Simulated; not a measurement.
The geometry is COD entry 1523300, unchecked; take it as a test cell.

Input and log of a run on ScPt$_{3}$: DFT, PBE, all-electron LAPW, scalar-relativistic.

```yaml
crystal:
  lattice:
    - [3.954, 0.0, 0.0]
    - [0.0, 3.954, 0.0]
    - [0.0, 0.0, 3.954]
  atoms:
    - { symbol: Sc, position: [0.0, 0.0, 0.0] }
    - { symbol: Pt, position: [0.0, 0.5, 0.5] }
    - { symbol: Pt, position: [0.5, 0.0, 0.5] }
    - { symbol: Pt, position: [0.5, 0.5, 0.0] }
kpoints:
  mp_grid: { grid: [10, 10, 10] }
  band_path:
    path:
      - [0.0, 0.0, 0.0]
      - [0.0, 0.5, 0.0]
      - [0.5, 0.5, 0.0]
      - [0.0, 0.0, 0.0]
      - [0.5, 0.5, 0.5]
      - [0.0, 0.5, 0.0]
      - [0.5, 0.5, 0.5]
      - [0.5, 0.5, 0.0]
    npoints: 8
scf:
  occupations: { method: fermi_dirac, width: 0.08 }
hamiltonian:
  xc: pbe
  pseudopotentials: { kind: all_electron, lapw: { basis_error: 0.001 } }
output:
  forces: true
  stress: true
  eigenvalues: true
  populations: true
  dos: { projected: true, de: 0.2, e_range: [-14, 8] }
```

Output:

```
Sc: projections on atomic orbitals take those of the free atom 1s2 2s2 2p6 3s2 3p6 3d1 4s2, of charge +0.00 (hamiltonian.pseudopotentials.projection_atoms)
Pt: projections on atomic orbitals take those of the free atom 1s2 2s2 2p6 3s2 3p6 3d10 4s2 4p6 4d10 4f14 5s2 5p6 5d9 6s1, of charge +0.00 (hamiltonian.pseudopotentials.projection_atoms)
LAPW: plane waves up to 8.342 Å⁻¹, error target 1.0e-3 eV per atom; small_component_spin mean_spin; Sc in spheres of 1.398 Å, 11 of its electrons in bands, Dirac shells []; Pt in spheres of 1.398 Å, 42 of its electrons in bands, Dirac shells []
Engine: dft
Pseudopotentials: kind: all_electron
Pseudopotential: Sc, LAPW, valence charge 11, Koelling and Harmon's equation, gaussian nucleus
Pseudopotential: Pt, LAPW, valence charge 42, Koelling and Harmon's equation, gaussian nucleus
Functional definition: PBE
  parameter kappa = 0.804
  parameter beta = 0.06672455060314922
  exchange = pbe_x(kappa = kappa, mu = beta*pi^2/3)
  correlation = pbe_c(beta = beta)
Crystal: 4 atoms, lattice volume = 61.817 Å³
Basis set: ecut = 265.1275444821828 eV, 619 PW (Γ), exchange–correlation at level 2
Bands: 83, of which v1, the nominal top of the filled ones, is band 69 counted from 1 (68 counted from 0)
Symmetry: 48 space group operations
Space group: Pm-3m (ITA 221), of the structure as read, at distance tolerance 4.0e-5 Å
k-points: 56 of 1000
Non-local potential: Sc, projectors of the file, none
Non-local potential: Pt, projectors of the file, none
Initial density: superposition of atomic densities (chi_scale 0.1, normalization cell, long waves kept (reshape's long-wave potential 0.00 eV rms))
Initial wavefunctions: plane waves of lowest kinetic energy (no species holds an atomic orbital)
Functional: x = pbe(κ = 0.804, μ = 0.2195149727645171), c = pbe(β = 0.06672455060314922)
iter 1 solved again at ethr=2.41e-3 eV; its pass at ethr=1.00e-1 eV (dr2=3.30e0 eV) is discarded
SCF iter   1: F=—  HF=-1523674.034687 eV  |F-HF|=—  |Δ(HF+E_count)|=         —  Δρ=5.26e-2  dr2=3.30e0  ethr=2.41e-3  ⟨swp⟩=2.0  Hψ=28851  notcnv=0
preconditioner: auto → Kerker (q_TF=auto, 3.115 Å⁻¹)  [metal: Δε(μ)=0.031 eV  Ē_g=14.224 eV  σ=0.080 eV  W_gap=0.10  n_scr=26 (ndim 8)  ℏωp=29.5 eV  f_vac=0.000  D(μ)=1.93/eV (n_scr^D=18)]
SCF iter   2: F=—  HF=-1523672.899319 eV  |F-HF|=—  |Δ(HF+E_count)|=    1.14e0  Δρ=2.93e-2  dr2=1.06e0  ethr=2.41e-3  ⟨swp⟩=2.8  Hψ=13714  notcnv=0
iter 3 solved again at ethr=5.56e-5 eV; its pass at ethr=7.71e-4 eV (dr2=7.61e-2 eV) is discarded
SCF iter   3: F=—  HF=-1523671.722118 eV  |F-HF|=—  |Δ(HF+E_count)|=    1.18e0  Δρ=1.07e-2  dr2=7.62e-2  ethr=5.56e-5  ⟨swp⟩=2.0  Hψ=23888  notcnv=0
SCF iter   4: F=—  HF=-1523671.687553 eV  |F-HF|=—  |Δ(HF+E_count)|=         —  Δρ=4.08e-3  dr2=2.57e-2  ethr=5.56e-5  ⟨swp⟩=2.0  Hψ=13768  notcnv=0
the basis was enlarged: its passes take 1.5 MiB over the memory plan, 1 of 1 planned eigensolver slots
SCF iter   5: F=—  HF=-1523671.675225 eV  |F-HF|=—  |Δ(HF+E_count)|=   1.23e-2  Δρ=3.53e-3  dr2=1.56e-2  ethr=1.87e-5  ⟨swp⟩=2.0  Hψ=13164  notcnv=0
SCF iter   6: F=—  HF=-1523671.673328 eV  |F-HF|=—  |Δ(HF+E_count)|=   1.90e-3  Δρ=1.34e-3  dr2=1.96e-3  ethr=1.14e-5  ⟨swp⟩=2.0  Hψ=13317  notcnv=0
SCF iter   7: F=—  HF=-1523671.672760 eV  |F-HF|=—  |Δ(HF+E_count)|=   5.68e-4  Δρ=3.91e-4  dr2=1.15e-4  ethr=1.43e-6  ⟨swp⟩=2.1  Hψ=13665  notcnv=0
SCF iter   8: F=—  HF=-1523671.672673 eV  |F-HF|=—  |Δ(HF+E_count)|=   8.64e-5  Δρ=1.73e-4  dr2=2.56e-5  ethr=8.41e-8  ⟨swp⟩=2.1  Hψ=13667  notcnv=0
SCF iter   9: F=—  HF=-1523671.672672 eV  |F-HF|=—  |Δ(HF+E_count)|=   1.20e-6  Δρ=3.76e-5  dr2=7.83e-7  ethr=1.87e-8  ⟨swp⟩=2.0  Hψ=13662  notcnv=0
SCF iter  10: F=—  HF=-1523671.672672 eV  |F-HF|=—  |Δ(HF+E_count)|=   2.18e-7  Δρ=1.09e-5  dr2=8.04e-8  ethr=5.72e-10  ⟨swp⟩=2.1  Hψ=13674  notcnv=0
SCF iter  11: F=-1523671.672672 eV  HF=-1523671.672672 eV  |F-HF|=7.10e-8  |Δ(HF+E_count)|=   6.75e-9  Δρ=5.32e-6  dr2=4.41e-8  ethr=5.87e-11  ⟨swp⟩=2.0  Hψ=13662  notcnv=0
SCF 1 converged in 11 iterations: F = -1523671.672672 eV  dr2 = 4.41e-8
NSCF: frozen V_eff on 57 k-points
SCF converged after 11 iterations
Free energy (F): -1523671.672672 eV
Harris-Foulkes:  -1523671.672672 eV  (|F-HF|=7.10e-8)
Internal energy: -1523671.622423 eV  (E = F + TS)
E sigma→0 (E₀):  -1523671.647547 eV
Entropy (-TS):   -0.050249 eV (-12.562 meV/atom)
Fermi energy:    25.020371 eV
--- Per-component energies (eV) ---
  E_band       = -10388.095981
  E_kinetic    = 1727657.557327
  E_xc         = -30149.285832
  E_electrostatic = -3221179.893917  (all electrons and nuclei)
  E_smearing   = -0.050249  (= −TS)
  E_closure    = 0.000000  (closes the sum)
  E_atoms      = -1523644.647287  (free atoms, spherical and without spin; not in F)
  Σ components = -1523671.672672   (vs F -1523671.672672, Δ=0.00e0)
  Basis errors (estimates in eV, not in F): energy 1.7e-4 per atom: plane waves 1.3e-4 (9.4e-5 summed), levels above the bands 7.4e-71, relativity 6.0e-8, radial functions 4.4e-5, core shells 4.0e-7; eigenvalues (radial functions only) 1.7e-6; not estimated: angular momenta, meshes, grids; target (lapw.basis_error) 1.0e-3; muffin-tin radii Sc 1.398 Å, Pt 1.398 Å
--- Forces (eV/Å), atoms counted from 1 ---
  atom   1  Sc    -0.00000000     0.00000000     0.00000000
  atom   2  Pt     0.00000000     0.00000000    -0.00000000
  atom   3  Pt    -0.00000000    -0.00000000    -0.00000000
  atom   4  Pt    -0.00000000    -0.00000000     0.00000000
  max |Σ_I F_I| component: 2.30e-30 eV/Å
--- Stress (GPa, compression-positive) ---
        8.557528       0.000000       0.000000
        0.000000       8.557528       0.000000
        0.000000       0.000000       8.557528
  P = ⅓ Tr σ = 8.5575 GPa (85.575 kbar)
--- Band table (eV; the first three rows and the last of 56) ---
  k-point 0: bands = ["-278.1253", "-278.1253", "-278.1253", "-278.1253", "-278.1253", "-278.1253", "-278.1188", "-278.1188", "-278.1188", "-278.1033", "-278.1033", "-278.1033", "-278.0642", "-278.0642", "-278.0642", "-73.3315", "-73.3020", "-73.3020", "-41.8746", "-41.8746", "-41.8746", "-41.8654", "-41.8636", "-41.8636", "-41.8406", "-41.8406", "-41.8406", "-41.8398", "-41.8398", "-41.8398", "-41.8312", "-41.8312", "-41.8312", "-41.8308", "-41.8308", "-41.8308", "-41.8117", "-41.8117", "-41.8117", "-27.6948", "-27.6948", "-27.6948", "-27.5061", "-27.5061", "-27.5061", "-27.4031", "-27.4031", "-27.4031", "-23.9389", "-2.5963", "-2.5963", "-2.5963", "15.8926", "18.6540", "18.9431", "18.9431", "19.2073", "19.2073", "19.2073", "22.2505", "22.2505", "22.2505", "23.9771", "23.9771", "25.0292", "25.5304", "25.5304", "25.5304", "27.4759", "27.4759", "27.4759", "28.4065", "28.4065", "29.4911", "29.4911", "29.4911", "34.2094", "34.2094", "36.3265", "36.3265", "36.3265", "37.6054", "37.6054"]
  k-point 1: bands = ["-278.1253", "-278.1253", "-278.1253", "-278.1253", "-278.1253", "-278.1253", "-278.1188", "-278.1188", "-278.1188", "-278.1033", "-278.1033", "-278.1033", "-278.0642", "-278.0642", "-278.0642", "-73.3309", "-73.3026", "-73.3020", "-41.8746", "-41.8746", "-41.8746", "-41.8653", "-41.8636", "-41.8636", "-41.8406", "-41.8405", "-41.8405", "-41.8399", "-41.8399", "-41.8398", "-41.8312", "-41.8312", "-41.8312", "-41.8308", "-41.8308", "-41.8308", "-41.8117", "-41.8117", "-41.8117", "-27.6908", "-27.6908", "-27.6883", "-27.5072", "-27.5072", "-27.5063", "-27.4109", "-27.4061", "-27.4061", "-23.9379", "-2.6022", "-2.5972", "-2.5972", "16.0230", "18.7348", "18.9933", "19.0507", "19.2517", "19.2870", "19.2870", "22.1776", "22.2837", "22.2837", "23.8698", "23.9876", "24.9160", "25.0419", "25.0419", "25.5307", "26.6815", "27.6599", "27.6599", "28.3487", "28.5568", "29.4806", "29.7008", "29.7008", "33.7869", "34.6907", "36.4143", "36.4143", "36.5848", "37.4259", "37.7303"]
  k-point 2: bands = ["-278.1253", "-278.1253", "-278.1253", "-278.1253", "-278.1253", "-278.1253", "-278.1188", "-278.1188", "-278.1188", "-278.1033", "-278.1033", "-278.1033", "-278.0642", "-278.0642", "-278.0642", "-73.3290", "-73.3044", "-73.3020", "-41.8746", "-41.8746", "-41.8746", "-41.8652", "-41.8637", "-41.8636", "-41.8406", "-41.8405", "-41.8405", "-41.8399", "-41.8399", "-41.8398", "-41.8312", "-41.8312", "-41.8312", "-41.8308", "-41.8308", "-41.8308", "-41.8117", "-41.8117", "-41.8117", "-27.6795", "-27.6795", "-27.6692", "-27.5107", "-27.5107", "-27.5071", "-27.4333", "-27.4140", "-27.4140", "-23.9351", "-2.6177", "-2.5997", "-2.5997", "16.4023", "18.9590", "19.1278", "19.3618", "19.3784", "19.5239", "19.5239", "21.9768", "22.3606", "22.3606", "23.5651", "24.0023", "24.1431", "24.1431", "24.5928", "25.2571", "25.5315", "27.5937", "27.5937", "28.1919", "28.4879", "29.4545", "30.4770", "30.4770", "33.0431", "35.3786", "36.3430", "36.3430", "36.9394", "37.3699", "38.3389"]
  k-point 55: bands = ["-278.1253", "-278.1253", "-278.1253", "-278.1253", "-278.1253", "-278.1253", "-278.1188", "-278.1188", "-278.1188", "-278.1033", "-278.1033", "-278.1033", "-278.0642", "-278.0642", "-278.0642", "-73.3117", "-73.3117", "-73.3117", "-41.8757", "-41.8757", "-41.8723", "-41.8642", "-41.8642", "-41.8642", "-41.8406", "-41.8406", "-41.8406", "-41.8398", "-41.8398", "-41.8398", "-41.8322", "-41.8322", "-41.8322", "-41.8298", "-41.8298", "-41.8298", "-41.8127", "-41.8111", "-41.8111", "-27.7964", "-27.6556", "-27.6556", "-27.6556", "-27.4273", "-27.4273", "-27.4049", "-27.4049", "-27.4049", "-23.9339", "-2.6218", "-2.6218", "-2.6218", "18.4748", "18.4748", "18.4748", "19.1536", "21.2829", "21.2829", "21.2829", "22.2116", "22.2116", "22.2116", "22.8545", "22.8545", "24.6798", "25.0804", "25.0804", "25.0804", "25.4183", "25.4183", "25.4183", "27.6968", "27.6968", "27.6968", "28.9944", "28.9944", "32.0655", "32.0655", "32.0655", "35.6236", "39.3527", "39.3527", "39.3527"]
--- Löwdin populations: 4 sites ---
  site symbol       q [e]
     0     Sc     20.8379
     1     Pt     77.8918
     2     Pt     77.8918
     3     Pt     77.8918
  spilling = 0.001909 (of n_electrons = 255.000000)
```

Spin polarisation is left out, and whether a magnetic state lies lower isn't shown here.

Time and hardware: the run behind this (4 atoms in its input) took 2.2 min of wall time on one thread (processor not recorded). The program was a development build.
